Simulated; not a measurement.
# Relaxation: CaCrF₆

Launch command:

```bash
dft run input.yaml --threads 2 --pin off --max-ram 4096MiB --backend cpu --events-out ev --progress --plain --runs-dir out
```

The input file (plane waves):

```yaml
crystal:
  lattice:
    - [2.65468745, 1.532684, 4.69413018]
    - [-2.65468745, 1.532684, 4.69413018]
    - [0.0, -3.06536799, 4.69413018]
  atoms:
    - { symbol: Cr, position: [0.0, 0.0, 0.0] }
    - { symbol: Ca, position: [0.5, 0.5, 0.5] }
    - { symbol: F, position: [0.22, 0.63, 0.925] }
    - { symbol: F, position: [0.925, 0.22, 0.63] }
    - { symbol: F, position: [0.63, 0.925, 0.22] }
    - { symbol: F, position: [0.78, 0.37, 0.075] }
    - { symbol: F, position: [0.075, 0.78, 0.37] }
    - { symbol: F, position: [0.37, 0.075, 0.78] }
kpoints:
  mp_grid: { grid: [4, 4, 4], shift: [0, 0, 0] }
magnetization:
  spin_polarized: true
scf:
  occupations: { method: methfessel_paxton, width: 0.0754 }
  lower_state_search: "off"
hamiltonian:
  pseudopotentials: { kind: paw }
  xc: r2scan
basis:
  ecutwfc: 500
  fft_grid_basis: typed
relax:
  max_steps: 60
  f_tol: 0.03
output:
  forces: true
  stress: true
  eigenvalues: true
  bader: true
  populations: true
  elf: true
  write_potential: true
  volumetric_format: npy
  dos:
    e_range: [-12, 8]
    de: 0.05
    projected: { site_lists: { Ca: [Ca], Cr: [Cr], F: [F] } }
checkpoint:
  read: saved_state
```

Origin of the cell: a database entry, scaled a little.

The saved state is a converged single point of the same cell, with its larger moments on Cr1 up.

Steps:

```json
{"step": "1", "ΔF (meV/atom)": "0.0", "max force component (eV/Å)": "1.149", "SCF iterations": "9", "step was": "accepted"}
{"step": "2", "ΔF (meV/atom)": "-30.9", "max force component (eV/Å)": "0.471", "SCF iterations": "6", "step was": "accepted"}
{"step": "3", "ΔF (meV/atom)": "-38.4", "max force component (eV/Å)": "0.090", "SCF iterations": "7", "step was": "accepted"}
{"step": "4", "ΔF (meV/atom)": "-38.8", "max force component (eV/Å)": "0.019", "SCF iterations": "7", "step was": "accepted"}
```

The starting structure.

Space group R-3 (No. 148); the run's cell has a = 5.606 Å, b = 5.606 Å, c = 5.606 Å, α = 56.53°, β = 56.53°, γ = 56.53°. Shortest distances: Cr–F 1.89 Å, Ca–F 2.28 Å, F–F 2.63 Å.

The relaxed structure.

Space group R-3 (No. 148); the run's cell has a = 5.606 Å, b = 5.606 Å, c = 5.606 Å, α = 56.53°, β = 56.53°, γ = 56.53°. Shortest distances: Cr–F 1.82 Å, Ca–F 2.26 Å, F–F 2.58 Å.

```xyz
8
Lattice="2.6547 1.5327 4.6941 -2.6547 1.5327 4.6941 0.0000 -3.0654 4.6941" Properties=species:S:1:pos:R:3 pbc="T T T"
Cr    0.0000    0.0000    0.0000
Ca    0.0000    0.0000    7.0412
F    -1.1704   -1.4450    8.3322
F     1.8366   -0.2911    8.3322
F    -0.6662    1.7360    8.3322
F     1.1704    1.4450    5.7502
F    -1.8366    0.2911    5.7502
F     0.6662   -1.7360    5.7502
```

```
Free energy lowered by                                                                 : 38.8 meV/atom
Final pressure                                                                         : 0.00 GPa
Relaxation steps listed                                                                : 4
Formation energy (elements under the same functional, gases as molecules, uncorrected) : -3.325 eV/atom
Site moments at the end (small spheres, which read low)                                : Cr1 +1.6 μB
Total moment                                                                           : 2.00 μB
```

Caveats: the SCF threshold is looser than advised for a stress; the relaxation held the start's symmetry, so the end may be a saddle point.

The run took 89 s on 2 threads of Arm Neoverse V1, on a shared host, peak memory 0.95 GiB, from a saved density.
